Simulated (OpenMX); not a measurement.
# GaGe (F-43m) in OpenMX: further runs

One crystal, GaGe, is run at these levels: PBE; tasks: single point.

All numbers are computed with OpenMX 3.8.5; they aren't measurements. Logs are shortened: lines on timing, memory, paths and dates and some standing lists are left out, and cuts for length are marked.

## (1) The undisturbed crystal

Symmetry: F-43m, No. 216, cubic system. Conventional cell: a = 5.796 Å, b = 5.796 Å, c = 5.796 Å, α = 90.00°, β = 90.00°, γ = 90.00°. Around Ge (site symmetry -43m) lie 4 Ga at 2.51 Å. Ga (site symmetry -43m) has 4 Ge at 2.51 Å as nearest neighbours.

The cell comes from a database or a generator and needn't be the stable form of this composition.

## (2) Single point, PBE (atoms moved at random, drawn with an rms of 0.05 Å)

The input, GaGe.dat:

```
System.CurrrentDirectory             ./
System.Name                          GaGe
DATA.PATH                            ./DFT_DATA13
level.of.stdout                      1
level.of.fileout                     0
Species.Number                       2
<Definition.of.Atomic.Species
  Ge  Ge7.0-s1p1d1           Ge_PBE13
  Ga  Ga7.0-s1p1d1           Ga_PBE13
Definition.of.Atomic.Species>

Atoms.Number                         2
Atoms.SpeciesAndCoordinates.Unit     FRAC
<Atoms.SpeciesAndCoordinates
    1  Ge   -0.0072340000   -0.0102740000    0.0253490000   2.000  2.000
    2  Ga    0.2399690000    0.2466220000    0.2642740000   6.500  6.500
Atoms.SpeciesAndCoordinates>

Atoms.UnitVectors.Unit               Ang
<Atoms.UnitVectors
     0.0000000000    2.8978440000    2.8978440000
     2.8978440000    0.0000000000    2.8978440000
     2.8978440000    2.8978440000    0.0000000000
Atoms.UnitVectors>

scf.XcType                           GGA-PBE
scf.SpinPolarization                 off
scf.ElectronicTemperature            580.226
scf.energycutoff                     500.0
scf.maxIter                          100
scf.EigenvalueSolver                 band
scf.Kgrid                            9 9 9
scf.Mixing.Type                      rmm-diisk
scf.Init.Mixing.Weight               0.05
scf.Min.Mixing.Weight                0.001
scf.Max.Mixing.Weight                0.3
scf.Mixing.History                   25
scf.Mixing.StartPulay                8
scf.criterion                        1.0e-8
scf.stress.tensor                    on
MD.Type                              nomd
```

Potentials or basis: OpenMX 2013 PBE set, Ge7.0-s1p1d1, Ga7.0-s1p1d1, grid cutoff 500 Ry.

The run is started by

```console
$ openmx GaGe.dat -nt 1 > GaGe.std
```

GaGe.out:

```text
Required cutoff energy (Ryd) for 3D-grids = 500.0000
      Used cutoff energy (Ryd) for 3D-grids = 499.8485, 499.8485, 499.8485
  Num. of grids of a-, b-, and c-axes = 45, 45, 45

  Num.Grid1.    45
  Num.Grid2.    45
  Num.Grid3.    45

  Cell_Volume =    328.436571532670 (Bohr^3)
  GridVol     =      0.003604242212 (Bohr^3)
  Cell vectors (bohr) of the grid cell (gtv)
    gtv_a =  0.000000000000,  0.121691802614,  0.121691802614
    gtv_b =  0.121691802614,  0.000000000000,  0.121691802614
    gtv_c =  0.121691802614,  0.121691802614,  0.000000000000
    |gtv_a| =  0.172098197687
    |gtv_b| =  0.172098197687
    |gtv_c| =  0.172098197687

***********************************************************

***********************************************************
                  SCF history at MD= 1
***********************************************************

   SCF=   1  NormRD=  1.000000000000  Uele= -9.244933898602
   SCF=   2  NormRD=  0.370910628474  Uele= -9.279346193330
   SCF=   3  NormRD=  0.347151384680  Uele= -9.313260506685
   SCF=   4  NormRD=  0.233936825771  Uele= -9.475713327053
   SCF=   5  NormRD=  0.160235718449  Uele= -9.576398692293
   SCF=   6  NormRD=  0.110875000067  Uele= -9.639757242194
   SCF=   7  NormRD=  0.077218492679  Uele= -9.680122414934
   SCF=   8  NormRD=  0.054011897341  Uele= -9.706098814781
   SCF=   9  NormRD=  0.002460899934  Uele= -9.756706255915
   SCF=  10  NormRD=  0.000420380235  Uele= -9.755864780993
   SCF=  11  NormRD=  0.000014100421  Uele= -9.755353993275
   SCF=  12  NormRD=  0.000003188463  Uele= -9.755353263107
   SCF=  13  NormRD=  0.000000183762  Uele= -9.755353464997
   SCF=  14  NormRD=  0.000000025758  Uele= -9.755353643622
   SCF=  15  NormRD=  0.000000005351  Uele= -9.755353659399
   SCF=  16  NormRD=  0.000000000347  Uele= -9.755353665965

***********************************************************
        Total energy (Hartree) at MD = 1
***********************************************************

  Uele.         -9.755353665965

  Ukin.         87.766522952527
  UH0.        -594.724693128212
  UH1.           0.004049489246
  Una.         -20.108000744389
  Unl.         -60.942419445162
  Uxc0.         -9.141642399540
  Uxc1.         -9.141642399540
  Ucore.       524.361841089325
  Uhub.          0.000000000000
  Ucs.           0.000000000000
  Uzs.           0.000000000000
  Uzo.           0.000000000000
  Uef.           0.000000000000
  UvdW           0.000000000000
  Utot.        -81.925984585747

  Note:
[... 19 lines left out ...]
  (see also PRB 72, 045121(2005) for the energy contributions)

  Chemical potential (Hartree)      -0.191590641348

***********************************************************
           Eigenvalues (Hartree) of SCF KS-eq.
***********************************************************

   Chemical Potential (Hatree) =  -0.19159064134791
   Number of States            =  16.99999999999996
   Eigenvalues
              Up-spin           Down-spin

   kloop=0
   k1=  -0.44444 k2=  -0.44445 k3=  -0.44444

    1   -0.73426306445413  -0.73426306445413
    2   -0.73321572673252  -0.73321572673252
    3   -0.73311939253959  -0.73311939253959
    4   -0.73114666247221  -0.73114666247221
    5   -0.73107339705917  -0.73107339705917
    6   -0.51169039043554  -0.51169039043554
    7   -0.38263024781327  -0.38263024781327
    8   -0.17965901528901  -0.17965901528901
    9   -0.17333026804803  -0.17333026804803
   10   -0.09979062629301  -0.09979062629301
   11    0.01387390373604   0.01387390373604
   12    0.02408573326891   0.02408573326891
   13    0.26111772220166   0.26111772220166
   14    0.30739654026242   0.30739654026242
   15    0.31295748089987   0.31295748089987
   [... 3 higher levels ...]

   kloop=1
   k1=  -0.44444 k2=  -0.44445 k3=  -0.33333

    1   -0.73436201970005  -0.73436201970005
    2   -0.73310390822789  -0.73310390822789
    3   -0.73300391625679  -0.73300391625679
    4   -0.73125871825717  -0.73125871825717
    5   -0.73107210036549  -0.73107210036549
    6   -0.51376834911974  -0.51376834911974
    7   -0.37108613438949  -0.37108613438949
    8   -0.20531037766446  -0.20531037766446
    9   -0.19053911234571  -0.19053911234571
   10   -0.06188583095624  -0.06188583095624
   11    0.00481599306753   0.00481599306753
   12    0.04965179899446   0.04965179899446
   13    0.16054400522738   0.16054400522738
   14    0.30558241150376   0.30558241150376
   15    0.33631025946771   0.33631025946771
   [... 3 higher levels ...]

   [... 362 further k-points ...]

   kloop=364
   k1=   0.00000 k2=  -0.00000 k3=   0.00000

    1   -0.73388834158280  -0.73388834158280
    2   -0.73371266097679  -0.73371266097679
    3   -0.73346027934466  -0.73346027934466
    4   -0.73164945461401  -0.73164945461401
    5   -0.73163538056585  -0.73163538056585
    6   -0.57893114750938  -0.57893114750938
    7   -0.13341170510881  -0.13341170510881
    8   -0.12896320628265  -0.12896320628265
    9   -0.12255474382037  -0.12255474382037
   10   -0.10121128503180  -0.10121128503180
   11   -0.02853894040469  -0.02853894040469
   12   -0.02288313135586  -0.02288313135586
   13   -0.01877354359981  -0.01877354359981
   14    0.24590462914559   0.24590462914559
   15    0.24592256187568   0.24592256187568
   [... 3 higher levels ...]

***********************************************************
                   Mulliken populations
***********************************************************

  Total spin moment (muB)   0.000000000

                    Up spin      Down spin     Sum           Diff
      1   Ge      2.036656606  2.036656606   4.073313212   0.000000000
      2   Ga      6.463343394  6.463343394  12.926686788   0.000000000

 Sum of MulP: up   =     8.50000 down          =     8.50000
              total=    17.00000 ideal(neutral)=    17.00000

  Decomposed Mulliken populations

    1   Ge          Up spin      Down spin     Sum           Diff
            multiple
  s           0    0.811492381  0.811492381   1.622984761   0.000000000
   sum over m      0.811492381  0.811492381   1.622984761   0.000000000
   sum over m+mul  0.811492381  0.811492381   1.622984761   0.000000000
  px          0    0.414380664  0.414380664   0.828761328   0.000000000
  py          0    0.413548769  0.413548769   0.827097538   0.000000000
  pz          0    0.414386162  0.414386162   0.828772323   0.000000000
   sum over m      1.242315594  1.242315594   2.484631189   0.000000000
   sum over m+mul  1.242315594  1.242315594   2.484631189   0.000000000
  d3z^2-r^2   0   -0.006167052 -0.006167052  -0.012334105   0.000000000
  dx^2-y^2    0   -0.006151081 -0.006151081  -0.012302163   0.000000000
  dxy         0   -0.001609523 -0.001609523  -0.003219046   0.000000000
  dxz         0   -0.001616099 -0.001616099  -0.003232198   0.000000000
  dyz         0   -0.001607614 -0.001607614  -0.003215227   0.000000000
   sum over m     -0.017151369 -0.017151369  -0.034302738   0.000000000
   sum over m+mul -0.017151369 -0.017151369  -0.034302738   0.000000000

    2   Ga          Up spin      Down spin     Sum           Diff
            multiple
  s           0    0.679468459  0.679468459   1.358936917   0.000000000
   sum over m      0.679468459  0.679468459   1.358936917   0.000000000
   sum over m+mul  0.679468459  0.679468459   1.358936917   0.000000000
  px          0    0.263561399  0.263561399   0.527122799   0.000000000
  py          0    0.263118587  0.263118587   0.526237174   0.000000000
  pz          0    0.263561786  0.263561786   0.527123573   0.000000000
   sum over m      0.790241773  0.790241773   1.580483545   0.000000000
   sum over m+mul  0.790241773  0.790241773   1.580483545   0.000000000
  d3z^2-r^2   0    0.999264113  0.999264113   1.998528226   0.000000000
  dx^2-y^2    0    0.999264501  0.999264501   1.998529001   0.000000000
  dxy         0    0.998371319  0.998371319   1.996742637   0.000000000
  dxz         0    0.998361873  0.998361873   1.996723745   0.000000000
  dyz         0    0.998371358  0.998371358   1.996742716   0.000000000
   sum over m      4.993633163  4.993633163   9.987266325   0.000000000
   sum over m+mul  4.993633163  4.993633163   9.987266325   0.000000000

***********************************************************
       xyz-coordinates (Ang) and forces (Hartree/Bohr)
***********************************************************

<coordinates.forces
  2
    1    Ge     2.94153   2.95034   5.74495  -0.000929843033 -0.003551146308  0.000603839320
    2    Ga     1.48050   1.46122   1.41006   0.001155391126  0.003550810907 -0.000982066058
coordinates.forces>

***********************************************************
       Fractional coordinates of the final structure
***********************************************************

     1     Ge     0.99276600000000   0.98972600000000   0.02534900000000
     2     Ga     0.23996900000000   0.24662200000000   0.26427400000000
```

Run time: 25 s. Hardware: 1 thread of Arm Neoverse V2, shared host; peak memory 0.54 GiB.

The run converged, but some of its settings lie outside the range that counts as converged, so its numbers aren't taken as properties of the crystal.

What came out:

* Free energy: -2229.3310 eV
* Pressure: 3.5 GPa
* Largest force: 0.199 eV/Å
* Band gap on the k mesh: none (metal or under the smearing width)
* Mulliken charges: Ge -0.07; Ga +0.07 e

Caveat: Mulliken charges move with the basis; the basis of atomic orbitals isn't converged, which shifts pressures, moduli and gaps.

(Part 1 of 2 ends here.)
